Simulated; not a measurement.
Runs of the program on AlRh. Symmetry: Pm-3m, No. 221, cubic system. Conventional cell: a = 2.977 Å, b = 2.977 Å, c = 2.977 Å, α = 90.00°, β = 90.00°, γ = 90.00°. Rh (site symmetry m-3m) is surrounded by 8 Al at 2.58 Å. Al (site symmetry m-3m) has 8 Rh at 2.58 Å as nearest neighbours. The cell comes from a database or a generator and needn't be the stable form of this composition.

```csv
potentials or basis,cutoff (eV),V0 of scaled cells (Å³/atom),B0 (GPa)
PseudoDojo standard,1197,13.13,213
PseudoDojo stringent,1197,13.13,213
JTH PAW,2100,13.12,(a)
built-in PAW,420,13.12,213
built-in PAW earlier set,900,13.12,212
```

Alike in all rows: task equation of state; level PBEsol; no spin polarisation; cell as given; k mesh 9 × 9 × 9; smearing fermi-dirac 0.05 eV.

Fill in the values left out.

(a) 214.

Cost: 5 timed runs behind this (PBEsol equation of state; inputs of 2 atoms) needed 8.4 to 40 s of wall time each (median 19 s), on 2 threads of AMD EPYC 7R43 (Zen 3). The hosts were shared, and the program was a development build.
